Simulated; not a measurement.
## SbAs: convergence with k mesh

SbAs:

```
Sb As
1.0
     2.01275    1.16206    3.61233
    -2.01275    1.16206    3.61233
     0.00000   -2.32412    3.61233
Sb As
1 1
Direct
  0.50000 0.50000 0.50000
  0.00000 0.00000 0.00000
```

Measurements of this composition are mostly on another form, of space group No. 160.

| Item | Value |
| --- | --- |
| Program | unnamed code |
| Task | convergence study |
| Functional | PBE |
| Potentials or basis | built-in PAW |
| Cutoff | 420 eV (not typed: the program's choice for these potentials) |
| k mesh | 3 × 3 × 3 |
| Occupations | gaussian, width 0.05 eV |
| Spin | no spin polarisation |

These are the settings of the first run; the series varies k mesh, with any setting tied to it.

Hardware: 2 threads of Intel(R) Xeon(R) Processor @ 2.50GHz (Skylake/Cascade Lake) (shared host).

```csv
k mesh,"energy less the tightest run, at zero smearing (meV/atom)",pressure (GPa),gap on the mesh (eV),SCF cycles,CPU time (s),peak memory (GiB)
3 × 3 × 3,-59.57,0.36,0.623,6,1.9,0.32
4 × 4 × 4,-18.28,-1.47,0.000,7,2.5,0.33
5 × 5 × 5,-21.11,-1.62,0.000,6,2.9,0.34
6 × 6 × 6,1.18,-1.05,0.000,6,3.9,0.35
7 × 7 × 7,-13.34,-1.05,0.000,6,4.7,0.37
9 × 9 × 9,-4.26,-1.09,0.000,6,8.1,0.4
11 × 11 × 11,-1.01,-1.08,0.000,6,13,0.43
13 × 13 × 13,0.00,-1.12,0.000,6,20,0.49
```

Against the tightest run, the pressure stays within 0.1 GPa from 6 × 6 × 6 on; the gap on the mesh stays within 0.01 eV from 4 × 4 × 4 on. Not settled before the last step: the energy (to 1 meV/atom). Meshes of other sizes hit other points, so gaps and Fermi surfaces needn't settle smoothly. The tightest run that finished is the yardstick and may itself not be fully converged.

The run has no spin-orbit coupling, so splittings on Sb are missing.
